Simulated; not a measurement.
**Deforming MgTe**

```
Mg Te
1.0
     4.54000    0.00000    0.00000
    -2.27000    3.93176    0.00000
     0.00000    0.00000    7.39500
Mg Te
2 2
Direct
  0.33333 0.66667 0.00000
  0.66667 0.33333 0.50000
  0.33333 0.66667 0.37000
  0.66667 0.33333 0.87000
```

Atoms are numbered in the order listed.

The cell is COD entry 1538744, as deposited and not checked against the literature; nothing was relaxed.

Spin–orbit coupling is left out, though it moves levels of the heavy atoms by tenths of an eV or more.

All numbers below come from DFT, PBE, all-electron LAPW, scalar-relativistic.

The runs use a Γ-centred 9×9×5 k mesh, Fermi–Dirac smearing of 0.03 eV, basis error target 0.5 meV/atom, no spin polarisation.

The unchanged cell is at 1.66 GPa.

x, y and z are the Cartesian axes of the cell as listed; fractional coordinates follow a strain, and an engineering shear is twice the off-diagonal strain component.

Problem. One change gave: energy change +6 meV/atom; stress change (xx, yy, zz, yz, xz, xy) 0.09, 0.06, 0.02, 0.49, 0.49, 0.77 GPa, compression positive; change of the force on Te4 (-0.283, -0.120, -0.020) eV/Å; gap on the k mesh 2.54 → 2.45 eV. Which change was it?
A. equal xy, yz and zx engineering shear strains of -1 %
B. equal xy, yz and zx engineering shear strains of +1 %
C. equal xy, yz and zx engineering shear strains of -3 %
D. equal xy, yz and zx engineering shear strains of -2 %
E. equal xy, yz and zx engineering shear strains of +2 %
F. equal xy, yz and zx engineering shear strains of +3 %

Solution. C. For equal xy, yz and zx engineering shear strains of -1 %: energy change under 1 meV/atom; stress change (xx, yy, zz, yz, xz, xy) 0.01, 0.01, 0.00, 0.16, 0.16, 0.26 GPa, compression positive; change of the force on Te4 (-0.089, -0.036, -0.002) eV/Å; gap on the k mesh 2.54 → 2.52 eV. For equal xy, yz and zx engineering shear strains of +2 %: energy change +2 meV/atom; stress change (xx, yy, zz, yz, xz, xy) 0.04, 0.03, 0.01, -0.32, -0.32, -0.50 GPa, compression positive; change of the force on Te4 (0.164, 0.062, -0.009) eV/Å; gap on the k mesh 2.54 → 2.50 eV. For equal xy, yz and zx engineering shear strains of -2 %: energy change +3 meV/atom; stress change (xx, yy, zz, yz, xz, xy) 0.04, 0.03, 0.01, 0.32, 0.33, 0.51 GPa, compression positive; change of the force on Te4 (-0.183, -0.076, -0.009) eV/Å; gap on the k mesh 2.54 → 2.49 eV. For equal xy, yz and zx engineering shear strains of +1 %: energy change under 1 meV/atom; stress change (xx, yy, zz, yz, xz, xy) 0.01, 0.01, 0.00, -0.16, -0.16, -0.25 GPa, compression positive; change of the force on Te4 (0.084, 0.033, -0.002) eV/Å; gap on the k mesh 2.54 → 2.52 eV. For equal xy, yz and zx engineering shear strains of +3 %: energy change +5 meV/atom; stress change (xx, yy, zz, yz, xz, xy) 0.08, 0.06, 0.02, -0.47, -0.47, -0.75 GPa, compression positive; change of the force on Te4 (0.240, 0.088, -0.019) eV/Å; gap on the k mesh 2.54 → 2.48 eV.

Run times: 7 timed runs behind this (inputs of 4 atoms) took 91 s to 4.4 min of wall time each (median 3.6 min), on one thread of Intel Xeon 6975P-C (Granite Rapids) or Intel Xeon Platinum 8375C (Ice Lake), where recorded. Launch command of the longest: `dft run input.yaml --threads 1 --pin off --max-ram 6144MiB --backend cpu --events-out ev --progress --plain --runs-dir out`. Some hosts were shared, so the times are rough. The program was a development build.
